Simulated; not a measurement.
A relaxed cell of NbN is given with its symmetry left out. It was relaxed at this level from a cell as deposited in COD.

Computed with DFT PBE, scalar-relativistic, plane waves, PAW. Cutoff 420 eV, Γ-centred mesh, Gaussian smearing, no spin polarisation.

```
CELL_PARAMETERS angstrom
0.00000 2.21070 2.21070
2.21070 0.00000 2.21070
2.21070 2.21070 0.00000
ATOMIC_POSITIONS crystal
Nb 0.50000 0.50000 0.50000
N 0.00000 0.00000 0.00000
```

The zero of energy is the elements' standard structures at the same level (N₂ as a molecule); no fitted shifts are applied.

Question: What space group does it have?

Answer: Fm-3m (No. 225), the rock salt type. Conventional cell: a = 4.421 Å. Nb has 6 N at 2.21 Å; N has 6 Nb at 2.21 Å.

Question: How far does it lie from the elements in energy?

Answer: −0.96 eV/atom.

Question: Is it a metal?

Answer: Yes, bands cross the Fermi level on the 22×22×22 mesh.

The last run used a 22×22×22 mesh for its 2-atom cell and Gaussian smearing of 0.10 eV. Symmetry constrained the relaxation, so the result can be a saddle point. Another cell of NbN relaxed alike, in P6_3/mmc (a cell as deposited in COD), lies 156 meV/atom lower, so this cell isn't the stable form at this level.

Wall times, where recorded: PBE single point (2 runs, 2 atoms), 1.1 to 1.2 s each; PBE cell relaxation (3 runs, 2 to 4 atoms), 3.1 to 52 s each. They ran on one thread of Arm Neoverse V1. This isn't a like-for-like benchmark. The hosts were shared, so the times are rough. The program was a development build.
